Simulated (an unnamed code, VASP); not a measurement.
**AlAs: VASP beside the unnamed code**

INCAR

```
SYSTEM = AlAs
PREC = Accurate
ENCUT = 520
EDIFF = 1E-7
ISMEAR = -1
SIGMA = 0.05
LREAL = .False.
LASPH = .True.
NELM = 60
ALGO = Normal
ISIF = 2
LWAVE = .False.
LCHARG = .False.
GGA = PE
NBANDS = 11
```

KPOINTS

```
regular mesh
0
Gamma
  9 9 9
  0 0 0
```

File POSCAR:

```
AlAs
1.0
    0.0000000000      2.7003996972      2.7003996972
    2.7003996972      0.0000000000      2.7003996972
    2.7003996972      2.7003996972      0.0000000000
As Al
1 1
Direct
    0.0000000000      0.0000000000      0.0000000000
    0.5000000000      0.5000000000      0.5000000000
```

Contents of input.yaml:

```yaml
crystal:
  lattice:
    - [0.0, 2.7003996972, 2.7003996972]
    - [2.7003996972, 0.0, 2.7003996972]
    - [2.7003996972, 2.7003996972, 0.0]
  atoms:
    - { symbol: As, position: [0.0, 0.0, 0.0] }
    - { symbol: Al, position: [0.5, 0.5, 0.5] }
hamiltonian:
  xc: pbe
  pseudopotentials: { kind: paw }
kpoints:
  mp_grid: { grid: [9, 9, 9] }
scf:
  occupations: { method: fermi_dirac, width: 0.05 }
output:
  forces: true
  stress: true
  eigenvalues: true
```

Change from the starting cell: volume scaled by 1.06.

Alike in both runs: task single point; functional PBE; k mesh 9 × 9 × 9; occupations fermi-dirac, width 0.05 eV; no spin polarisation.

```csv
,VASP,unnamed code
version,VASP 6.6.1,unnamed code
potentials or method,"VASP PAW PBE potentials, release 64 (As, Al)",unnamed-code PAW
plane-wave cutoff (eV),520,420
valence electrons in the cell,8,18
```

VASP gave:

```
gap on the k mesh at the Fermi level (eV) : none
pressure (GPa)                            : -3.9
```

Estimate the unnamed code's values.

gap on the k mesh at the Fermi level (eV): none; pressure (GPa): -4.0.

A gap of «none» marks a metal or a gap that the smearing closes. The two sets of potentials don't hold the same shells in valence.

Run times:

- unnamed code: 0.74 s of wall time on 2 threads of an Arm Neoverse V1, started by `dft run input.yaml --threads 2 --pin off --max-ram 5120MiB --backend cpu --events-out ev --progress --plain --runs-dir out`.

Each time is that of a single run on a shared host, so it is rough. A time includes anything else that the run computed. The unnamed code was a development build.
